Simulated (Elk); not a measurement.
# Ti (P6_3/mmc) in Elk: band structure with TB-mBJ

Aim: the band structure of Ti with TB-mBJ.

Program: Elk 11.2.3 (patched build). These are calculated values, not measurements. Logs are shortened: lines on timing, memory, paths and dates and some standing lists are left out, and cuts for length are marked.

**1. Starting point**

It takes space group P6_3/mmc (No. 194, hexagonal). Conventional cell: a = 2.950 Å, b = 2.950 Å, c = 4.680 Å, α = 90.00°, β = 90.00°, γ = 120.00°. Ti (site symmetry -6m2) has 12 Ti at 2.89 to 2.95 Å as nearest neighbours.

**2. Band structure, TB-mBJ**

Input file elk.in:

```
tasks
  0
  21

xctype
  100 208 12

rgkmax
  8.0

gmaxvr
  14.0

lmaxapw
  9

lmaxo
  8

nrmtscf
  1.5

nempty
  8

epsengy
  1e-05

maxscl
  80

stype
  3

swidth
  0.001837466

metagga
  .true.

plot1d
  8 80
  0.0 0.0 0.0
  0.5 0.0 0.0
  0.3333333333 0.3333333333 0.0
  0.0 0.0 0.0
  0.0 0.0 0.5
  0.5 0.0 0.5
  0.3333333333 0.3333333333 0.5
  0.0 0.0 0.5

sppath
  './'

avec
  5.57469206765 0.00000000000 0.00000000000
  -2.78734603382 4.82782494892 0.00000000000
  0.00000000000 0.00000000000 8.84391826325

atoms
  1
  'Ti.in'
  2
  0.6666666667 0.3333333333 0.7500000000   0.000 0.000 0.000
  0.3333333333 0.6666666667 0.2500000000   0.000 0.000 0.000

ngridk
  10 10 6
```

Input file Ti.in:

```
 'Ti'                                       : spsymb
 'titanium'                                 : spname
  -22.0000                                  : spzn
   87256.20317                              : spmass
  0.426401E-06    2.4000    49.1981    500    : rminsp, rmt, rmaxsp, nrmt
   9                                        : nstsp
   1   0   1   2.00000  T                   : nsp, lsp, ksp, occsp, spcore
   2   0   1   2.00000  T
   2   1   1   2.00000  T
   2   1   2   4.00000  T
   3   0   1   2.00000  F
   3   1   1   2.00000  F
   3   1   2   4.00000  F
   3   2   2   2.00000  F
   4   0   1   2.00000  F
   1                                        : apword
    0.1500   0  F                           : apwe0, apwdm, apwve
   0                                        : nlx
   5                                        : nlorb
   0   2                                    : lorbl, lorbord
    0.1500   0  F                           : lorbe0, lorbdm, lorbve
    0.1500   1  F
   1   2                                    : lorbl, lorbord
    0.1500   0  F                           : lorbe0, lorbdm, lorbve
    0.1500   1  F
   2   2                                    : lorbl, lorbord
    0.1500   0  F                           : lorbe0, lorbdm, lorbve
    0.1500   1  F
   0   2                                    : lorbl, lorbord
    0.1500   0  F                           : lorbe0, lorbdm, lorbve
   -2.2872   0  T
   1   2                                    : lorbl, lorbord
    0.1500   0  F                           : lorbe0, lorbdm, lorbve
   -1.4164   0  T
```

Potentials or basis: APW+lo.

The run is started by

```bash
> OMP_NUM_THREADS=4 elk
```

INFO.OUT:

```text
┌─────────────────────────┐
│ Elk code version 11.2.3 │
└─────────────────────────┘

All units are atomic (Hartree, Bohr, etc.)

┌─────────────────────────────────────────────────┐
│ Ground-state run starting from atomic densities │
└─────────────────────────────────────────────────┘

Lattice vectors :
   5.574692068       0.000000000       0.000000000
  -2.787346034       4.827824949       0.000000000
   0.000000000       0.000000000       8.843918263

Reciprocal lattice vectors :
   1.127091009      0.6507262974      -0.000000000
   0.000000000       1.301452595       0.000000000
   0.000000000      -0.000000000      0.7104526659

Unit cell volume      :    238.0220097
Brillouin zone volume :    1.042131413

Muffin-tin inner radius fraction :   0.1000000000E-01

Nuclei treated as point charges

Species : 1 (Ti)
 parameters loaded from : Ti.in
 name : titanium
 nuclear charge    :   -22.00000000
 electronic charge :    22.00000000
 atomic mass :    87256.20317
 muffin-tin radius :    2.400000000
 number of radial points in muffin-tin :   1497
 inner part over the whole radius :   0.9983131098E-02
 number on inner part of muffin-tin    :    986
 approximate nuclear radius :   0.6805665174E-04
 number of mesh points to nuclear radius :    336
 atomic positions (lattice), magnetic fields (Cartesian) :
  1 :   0.16666667  0.33333333  0.25000000    0.00000000  0.00000000  0.00000000
  2 :  -0.16666667 -0.33333333 -0.25000000    0.00000000  0.00000000  0.00000000

Total number of atoms per unit cell :    2
Total muffin-tin volume :    115.8116716
 ratio of muffin-tin to unit cell volume :   0.4865586662

Spin treatment :
 spin-unpolarised

Number of Bravais lattice symmetries :   24
Number of crystal symmetries         :   24
Crystal has inversion symmetry
Real symmetric eigensolver will be used

k-point grid :     10    10     6
k-point offset :    0.000000000       0.000000000       0.000000000
k-point set is reduced with full crystal symmetry group
Total number of k-points :       56

Muffin-tin radius times maximum |G+k| :    8.000000000
 using average radius
Maximum |G+k| for APW functions       :    3.333333333
Maximum (1/2)|G+k|²                   :    5.555555556
Maximum |G| for potential and density :    16.00000000
Constant for pseudocharge density :   10
 order of it for each species :   17
 order of it for pair densities of each species (exact exchange by exxq0 0: 19) :   13
Radial integration step length :    1

[... 55 lines left out ...]
 nuclear-nuclear             :     -284.15182551195
 electron-nuclear            :     -3684.2074052432
 Madelung                    :     -2121.5286569833
 xc potential                :     -286.92439472669
 exchange                    :      0.0000000000000
 correlation                 :      0.0000000000000
 electron entropic           :    -0.45149861527277E-02
 total energy                :     -1613.4563778434
[... 9 lines left out ...]
Charges :
 core                        :    20.00000000
 valence                     :    24.00000000
 interstitial                :   0.4927944120
 muffin-tins (core leakage)
  species : 1 (Ti)
   atom 1                    :    21.75360279     ( -0.2409858091E-07)
   atom 2                    :    21.75360279     ( -0.2409858091E-07)
 total in muffin-tins        :    43.50720559
 total calculated charge     :    43.99997743
 total charge                :    44.00000000
 error                       :   0.2256708411E-04

Tran-Blaha '09 constant c :    1.561520817

┌─────────────────┐
│ Loop number : 2 │
└─────────────────┘

Energies :
 Fermi                       :    -0.48201516566841
 sum of occupied eigenvalues :     -1085.8993160263
 electron kinetic            :      1774.5492831766
 core electron kinetic       :      1598.9914395588
 Coulomb                     :     -3428.7244040531
 Coulomb potential           :     -2617.1353177219
 nuclear-nuclear             :     -284.15182551195
 electron-nuclear            :     -3681.4751220245
 Madelung                    :     -2120.1567451922
 xc potential                :     -243.31328148100
 exchange                    :      0.0000000000000
 correlation                 :      0.0000000000000
 electron entropic           :    -0.43712397438455E-02
 total energy                :     -1654.1794921163
[... 9 lines left out ...]
Charges :
 core                        :    20.00000000
 valence                     :    24.00000000
 interstitial                :   0.5119666797
 muffin-tins (core leakage)
  species : 1 (Ti)
   atom 1                    :    21.74401666     ( -0.2409521294E-07)
   atom 2                    :    21.74401666     ( -0.2409521294E-07)
 total in muffin-tins        :    43.48803332
 total calculated charge     :    43.99997673
 total charge                :    44.00000000
 error                       :   0.2326810939E-04

Tran-Blaha '09 constant c :    1.552977700

RMS change in Kohn-Sham potential (target) :    249.0333383     (   1000000.000    )
Absolute change in total energy (target)   :    40.72311427     (  0.1000000000E-05)

[... 29 loops left out; their totals and residuals stand in TOTENERGY.OUT and RMSDVS.OUT ...]

┌──────────────────┐
│ Loop number : 32 │
└──────────────────┘

Energies :
 Fermi                       :     0.28209243612353
 sum of occupied eigenvalues :     -1001.4740536523
 electron kinetic            :      1724.4609737221
 core electron kinetic       :      1589.2209094823
 Coulomb                     :     -3347.6501533013
 Coulomb potential           :     -2611.3098005085
 nuclear-nuclear             :     -284.15182551195
 electron-nuclear            :     -3524.8860275168
 Madelung                    :     -2041.9952530470
 xc potential                :     -114.62522686588
 exchange                    :      0.0000000000000
 correlation                 :      0.0000000000000
 electron entropic           :    -0.71140907156088E-03
 total energy                :     -1623.1898909882
[... 9 lines left out ...]
Charges :
 core                        :    20.00000000
 valence                     :    24.00000000
 interstitial                :    3.184235207
 muffin-tins (core leakage)
  species : 1 (Ti)
   atom 1                    :    20.40788240     ( -0.2368339302E-07)
   atom 2                    :    20.40788240     ( -0.2368339302E-07)
 total in muffin-tins        :    40.81576479
 total calculated charge     :    43.99995395
 total charge                :    44.00000000
 error                       :   0.4604515986E-04

Tran-Blaha '09 constant c :    1.068550978

RMS change in Kohn-Sham potential (target) :   0.2457174764E-01 (   1000000.000    )
Absolute change in total energy (target)   :   0.7221451597E-06 (  0.1000000000E-05)

Convergence targets achieved

┌──────────────────┐
│ Loop number : 33 │
└──────────────────┘

Energies :
 Fermi                       :     0.28209243423007
 sum of occupied eigenvalues :     -1001.4740565236
 electron kinetic            :      1724.4609847681
 core electron kinetic       :      1589.2209138015
 Coulomb                     :     -3347.6501567026
 Coulomb potential           :     -2611.3098032154
 nuclear-nuclear             :     -284.15182551195
 electron-nuclear            :     -3524.8860315848
 Madelung                    :     -2041.9952550949
 xc potential                :     -114.62523807630
 exchange                    :      0.0000000000000
 correlation                 :      0.0000000000000
 electron entropic           :    -0.71140906919827E-03
 total energy                :     -1623.1898833436
[... 9 lines left out ...]
Charges :
 core                        :    20.00000000
 valence                     :    24.00000000
 interstitial                :    3.184235198
 muffin-tins (core leakage)
  species : 1 (Ti)
   atom 1                    :    20.40788240     ( -0.2368350493E-07)
   atom 2                    :    20.40788240     ( -0.2368350493E-07)
 total in muffin-tins        :    40.81576480
 total calculated charge     :    43.99995395
 total charge                :    44.00000000
 error                       :   0.4604515831E-04

Tran-Blaha '09 constant c :    1.068550980

┌──────────────────────────────┐
│ Self-consistent loop stopped │
└──────────────────────────────┘

Wrote STATE.OUT
```

BANDLINES.OUT:

```text
0.000000000      -3.657820807
   0.000000000       2.562254241

  0.6507262974      -3.657820807
  0.6507262974       2.562254241

   1.026423300      -3.657820807
   1.026423300       2.562254241

   1.777817306      -3.657820807
   1.777817306       2.562254241

   2.133043639      -3.657820807
   2.133043639       2.562254241

   2.783769937      -3.657820807
   2.783769937       2.562254241

   3.159466940      -3.657820807
   3.159466940       2.562254241

   3.910860945      -3.657820807
   3.910860945       2.562254241
```

It took 49 s on 4 threads of AMD EPYC 9R45 (Zen 5), shared host; peak memory 0.32 GiB.

What came out:

* Band gap along the path: none (metal or under the smearing width)
* Density of states at the Fermi level: 2.38 states/eV per cell

Levels at the corners of the path, in eV from the Fermi level:
| point | band 9 | band 10 | band 11 | band 12 | band 13 | band 14 | band 15 | band 16 |
| --- | --- | --- | --- | --- | --- | --- | --- | --- |
| Γ | -5.76 | -2.55 | 0.67 | 0.67 | 0.71 | 1.08 | 1.13 | 1.13 |
| M | -2.16 | -2.08 | -1.77 | -0.42 | 0.44 | 0.65 | 1.09 | 3.05 |
| K | -1.63 | -1.32 | -1.32 | -1.11 | 0.25 | 0.25 | 1.46 | 2.74 |
| Γ | -5.76 | -2.55 | 0.67 | 0.67 | 0.71 | 1.08 | 1.13 | 1.13 |
| A | -3.95 | -3.95 | 0.02 | 0.02 | 0.59 | 0.59 | 0.59 | 0.59 |
| L | -2.37 | -2.37 | -0.84 | -0.84 | 1.50 | 1.50 | 1.63 | 1.63 |
| H | -1.12 | -1.12 | -1.00 | -1.00 | -0.21 | -0.21 | 1.56 | 1.56 |
| A | -3.95 | -3.95 | 0.02 | 0.02 | 0.59 | 0.59 | 0.59 | 0.59 |

Caveat: this is a model potential without an energy functional, so only levels have meaning.
